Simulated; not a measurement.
**Two states of Sr2MnO4**

```xyz
7
Lattice="-1.8902 1.8902 6.2371 1.8902 -1.8902 6.2371 1.8902 1.8902 -6.2371" Properties=species:S:1:pos:R:3 pbc="T T T"
Sr    0.0000    0.0000    4.4408
Sr    0.0000    0.0000    8.0333
Mn    0.0000    0.0000    0.0000
O     0.0000    1.8902    0.0000
O     1.8902    0.0000    0.0000
O     0.0000    0.0000    1.9584
O     0.0000    0.0000   10.5157
```

The numbers come from plane-wave PAW DFT: r2SCAN, with U_eff = 4.75 eV on Mn d (all-electron-ortho-atomic projectors), 500 eV, 7×7×7 Γ-centred k points, methfessel-paxton occupations (width 0.1618 eV). Nothing was relaxed.

State A: no moments (no spin polarisation). State B: Mn3 up (collinear spin).

Problem. Which state is lower, and how do they differ?

Solution. State B is lower by 497.9 meV an atom at zero smearing.

| state | free energy (meV/atom) | largest moment in a small sphere (μB) | net moment (μB/cell) | gap on mesh (eV) | pressure (GPa) | largest force (eV/Å) |
| --- | --- | --- | --- | --- | --- | --- |
| A | 497.7 | 0.00 | 0.00 | metal | 0.0 | 0.15 |
| B | 0.0 | 2.86 | 2.99 | metal | 3.2 | 0.10 |

Origin: a database entry at a rescaled volume. Caveats: another magnetic order, which this cell may not hold, can open a gap; the k mesh is coarse if the cell is a metal; wide smearing; odd electron count without spin polarisation, so a magnetic state may lie lower.

Of two timed runs behind this (inputs of 7 atoms), the shorter took 2.1 min of wall time and the longer 12 min, on one thread (processor not recorded). The program was a development build.
